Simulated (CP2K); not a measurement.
Runs of CP2K 2026.2 on TaS2. It takes space group P6_3/mmc (No. 194, hexagonal). The conventional cell has a = 3.339 Å, b = 3.339 Å, c = 12.551 Å, α = 90.00°, β = 90.00°, γ = 120.00°. Around Ta (site symmetry -6m2) lie 6 S at 2.47 Å. Around S (site symmetry 3m) lie 3 Ta at 2.47 Å. The cell is a database's computed one.

```tsv
level	potentials or basis	smearing	EPS_DEFAULT	NGRIDS	points a segment of the path (NPOINTS)	bands added on the path	CUTOFF of the grids	gap on the mesh (eV)	pressure (GPa)	largest force (eV/Å)
PBE	POTENTIAL_UZH Ta GTH-PBE-q13, S GTH-PBE-q6; TZVP-MOLOPT-PBE-GTH basis	fermi-dirac 0.05 eV	1.0E-9	5	8	2	450 Ry	none	0.7	0.16
LDA	GTH_POTENTIALS Ta GTH-PADE-q13, S GTH-PADE-q6; TZVP-MOLOPT-PBE-GTH basis	fermi-dirac 0.0259 eV	1.0E-10	4	8	2	450 Ry	none	-3.8	(a)
r2SCAN	POTENTIAL_UZH Ta GTH-SCAN-q13, S GTH-SCAN-q6; TZVP-MOLOPT-SCAN-GTH basis	fermi-dirac 0.05 eV	1.0E-9	4	6	4	675 Ry	none	(b)	0.14
PBE	POTENTIAL_UZH Ta GTH-PBE-q13, S GTH-PBE-q6; TZVP-MOLOPT-PBE-GTH basis	fermi-dirac 0.0259 eV	1.0E-9	5	8	6	450 Ry	none	0.6	0.17
PBEsol	POTENTIAL_UZH Ta GTH-PBE-q13, S GTH-PBE-q6; TZVP-MOLOPT-PBE-GTH basis	fermi-dirac 0.0259 eV	1.0E-9	4	8	6	450 Ry	none	-2.6	0.02
```

Alike in all rows: task band structure; no spin polarisation; cell as given; k mesh 9 × 9 × 3.

Problem. Estimate the missing entries.

Solution. (a) 0.36; (b) -1.6.

Caveats: spin-orbit coupling is left out, which moves the levels of the heavy elements; the basis of atomic orbitals isn't converged, which shifts pressures, moduli and gaps; this functional lacks dispersion, which binds the layers, so the pressure and a relaxed spacing across them are unreliable (some runs); the potentials were made for another functional, which shifts forces and pressure (some runs).

A k mesh can miss the band edges, and the runs leave out spin-orbit coupling on Ta.

A gap of «none» marks a metal or a gap under the smearing width.

Wall times with 6 atoms in the input: PBE band structure (2 runs), 37 to 38 s each; PBEsol band structure, 38 s; LDA band structure, 44 s; r2SCAN band structure, 81 s. They ran on 2 threads of Arm Neoverse V2. Launch command: `OMP_NUM_THREADS=2 cp2k.psmp -i tas2_bands.inp -o tas2_bands.out`. Each time covers all that its run computed. The hosts were shared with other jobs, which can slow a run.
